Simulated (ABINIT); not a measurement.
# ScF3: band structure with PW91

ScF3:

```xyz
4
Lattice="4.0125 0.0000 0.0000 0.0000 4.0125 0.0000 0.0000 0.0000 4.0125" Properties=species:S:1:pos:R:3 pbc="T T T"
Sc    0.0000    0.0000    0.0000
F     0.0000    0.0000    2.0062
F     0.0000    2.0062    0.0000
F     2.0062    0.0000    0.0000
```

```yaml
Program: ABINIT 10.8.3 (patched build)
Task: band structure
Functional: PW91
Potentials_or_basis: JTH PAW PBE v2.0
Cutoff: 626 eV
k_mesh: 7 × 7 × 7
Occupations: fermi-dirac, width 0.05 eV
Spin: no spin polarisation
Fine-grid_cutoff: 1224.51 eV
Exchange_and_correlation_inside_the_PAW_spheres: full angular mesh (pawxcdev 0, this build's default; the released program takes 1)
```

- Pressure: 3.3 GPa
- Band gap on the k mesh: 6.36 eV, indirect (least direct gap 6.85 eV)
- Band gap along the path: 6.33 eV, indirect (least direct gap 6.85 eV)

Levels at the corners of the path, in eV from the valence-band top:
```
point  band 12  band 13  band 14  band 15  band 16  band 17  band 18  band 19  band 20  band 21
    Γ    -0.57    -0.57    -0.52    -0.52    -0.52     6.33     6.33     6.33     7.96     7.96
    X    -1.13    -1.13    -0.69    -0.53    -0.53     6.37     7.20     7.20     7.99     9.25
    M    -1.11    -1.11    -0.93    -0.93     0.00     7.23     7.23     7.86     8.65    10.75
    Γ    -0.57    -0.57    -0.52    -0.52    -0.52     6.33     6.33     6.33     7.96     7.96
    R    -2.21    -2.21     0.00     0.00     0.00     7.90     7.90     7.90    10.75    10.75
    X    -1.13    -1.13    -0.69    -0.53    -0.53     6.37     7.20     7.20     7.99     9.25
```

Wall time 100 s on 1 thread of Arm Neoverse V2 (shared host), peak memory 0.14 GiB.

Caveat: the PAW data sets were made with another functional, which shifts forces and pressure a little; the atomic spheres overlap.
